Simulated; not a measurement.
# LaAl3Au (I4mm): equation of state

An exercise on one series of results from a longer session: the logs are not shown, and one member is left open.

Computed with an electronic-structure code (DFT r²SCAN, scalar-relativistic, plane waves, PAW, unless a step's input says otherwise).

## The structure to begin with

It takes space group I4mm (No. 107, tetragonal). Conventional cell: a = 4.375 Å, b = 4.375 Å, c = 10.889 Å, α = 90.00°, β = 90.00°, γ = 90.00°. La (site symmetry 4mm) has 12 Al at 3.25 to 3.58 Å and 4 Au at 3.45 Å as nearest neighbours. Al (site symmetry 4mm) has 1 Au at 2.51 Å and 4 Al at 2.72 Å as nearest neighbours. Al (site symmetry 2mm) has 2 Au at 2.56 Å and 2 Al at 2.72 Å as nearest neighbours. Au (site symmetry 4mm) has 5 Al at 2.51 to 2.56 Å as nearest neighbours.

Structure file:

```xyz
5
Lattice="-2.1876 2.1876 5.4447 2.1876 -2.1876 5.4447 2.1876 2.1876 -5.4447" Properties=species:S:1:pos:R:3 pbc="T T T"
La    0.0000    0.0000   10.7716
Al    0.0000    0.0000    4.3359
Al    2.1876    0.0000    2.7224
Al    0.0000    2.1876    2.7224
Au    0.0000    0.0000    6.8451
```

An earlier run at r²SCAN left this cell at 20.845 Å³/atom and 0.00 GPa (12×12×12 mesh).

Volume factors to run: 0.980, 1.020, 0.960, 1.040.

Set-up of the first run:

Contents of input.yaml:

```yaml
crystal:
  lattice:
    - [-2.1729432302, 2.1729432302, 5.4081126964]
    - [2.1729432302, -2.1729432302, 5.4081126964]
    - [2.1729432302, 2.1729432302, -5.4081126964]
  atoms:
    - { symbol: La, position: [0.9891922568, 0.9891922568, 0.0] }
    - { symbol: Al, position: [0.3981787601, 0.3981787601, 0.0] }
    - { symbol: Al, position: [0.2500086297, 0.7500086297, 0.5] }
    - { symbol: Al, position: [0.7500086297, 0.2500086297, 0.5] }
    - { symbol: Au, position: [0.6286107236, 0.6286107236, 0.0] }
basis:
  ecutwfc: 500
  ecutrho_ratio: 4
kpoints:
  mp_grid: { grid: [12, 12, 12] }
hamiltonian:
  xc: r2scan
scf:
  occupations: { method: gaussian, width: 0.05 }
output:
  forces: true
  stress: true
  eigenvalues: true
relax:
  f_tol: 0.01
  max_steps: 40
  cell: { stress_tol: 0.1, fix: [volume] }
```

Command:

```
$ dft run input.yaml --threads 4 --pin off --max-ram 10240MiB --backend cpu --events-out ev --progress --plain --runs-dir out
```

Steps of the session up to this table: At 0.980 of the relaxed volume; Scaling the volume by 1.020; At 0.960 of the relaxed volume; Volume × 1.040.

One of the session's tables, all rows but one given; the rest of the session is left out.

It belongs to the step «Energy and pressure against volume». 

| volume (Å³/atom) | energy (meV/atom) | pressure (GPa) |
| --- | --- | --- |
| 20.011 | 10.22 | 4.08 |
| 20.428 | ? | ? |
| 20.845 | 0.00 | 0.00 |
| 21.262 | 2.32 | -1.75 |
| 21.679 | 8.91 | -3.30 |

**Question.** Estimate the row for volume (Å³/atom) = 20.428.

Worked estimate for «energy (meV/atom)». A straight line through the neighbours (20.011, 10.22) and (20.845, 0.00) gives 10.22 + (0.00 − 10.22) × (20.428 − 20.011) / (20.845 − 20.011) = 5.11; a parabola fitted to 3 rows on both sides gives 2.63.

As computed: energy (meV/atom): 2.45; pressure (GPa): 1.93. In «energy (meV/atom)» the line misses by +2.66 and the parabola by +0.18.

Wall-clock times with 5 atoms in the input, where recorded: r2SCAN fixed-volume relaxation (4 runs), 71 s to 1.8 min each; r2SCAN single point, 2 min. They ran on 4 threads of Intel Xeon Platinum 8259CL (Skylake/Cascade Lake). The times give a sense of scale, and aren't a controlled comparison. The hosts were shared with other jobs. The program was a development build.
